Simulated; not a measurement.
# Stress against strain in CuCl

```xyz
4
Lattice="3.9100 0.0000 0.0000 -1.9550 3.3862 0.0000 0.0000 0.0000 6.4200" Properties=species:S:1:pos:R:3 pbc="T T T"
Cu    0.0000    2.2574    0.0000
Cu    1.9550    1.1287    3.2100
Cl    0.0000    2.2574    2.4717
Cl    1.9550    1.1287    5.6817
```

Atom numbers follow the list: Cu1, Cu2, Cl3, Cl4.

The cell is COD entry 9008865, as deposited and not checked against the literature; nothing was relaxed.

The calculation used DFT, PBE, all-electron LAPW, scalar-relativistic.

Sampling and basis: a Γ-centred 12×12×7 k mesh, Fermi–Dirac smearing of 0.03 eV, basis error target 1 meV/atom, no spin polarisation.

The strain is applied along the Cartesian axes of the cell as listed (the other components stay zero). Fractional coordinates are held (clamped ions).

σ is the change of stress from the unstrained cell, whose pressure is -2.41 GPa (positive in compression); in σ tension is positive, so slopes are stress–strain coefficients at that pressure.

Only quantities that a quadratic follows smoothly over the whole series are listed; rougher ones are left out.

```
εxx = εyy  σzz (GPa)  σxx (GPa)
  -0.0300      -1.17      -3.66
  -0.0200      -0.74      -2.26
  -0.0100      -0.35      -1.05
   0.0000       0.00       0.00
   0.0200       0.62       1.67
   0.0300       0.90       2.32
```

Q: Fit the series and read off the stiffness at zero strain.

A: Least-squares fits y = p0 + p1 x + p2 x² to the rows give σzz (GPa): p1 = 34.3, p2 = -150; σxx (GPa): p1 = 99.2, p2 = -750. So C13 + C23 = 34 GPa and C11 + C12 = 99 GPa, for these axes.

Q: One run, at εxx = εyy = 0.0100, is withheld. Predict its row.

A: The fits give 0.33, 0.92; the run gave 0.32, 0.90.

Time and hardware: 7 timed runs behind this (inputs of 4 atoms) needed 61 s to 3 min of wall time each (median 74 s), on one thread of Arm Neoverse V1 or Intel Xeon 6975P-C (Granite Rapids), where recorded. Launch command of the longest: `dft run input.yaml --threads 1 --pin off --max-ram 6144MiB --backend cpu --events-out ev --progress --plain --runs-dir out`. Some hosts were shared with other jobs. The program was a development build.
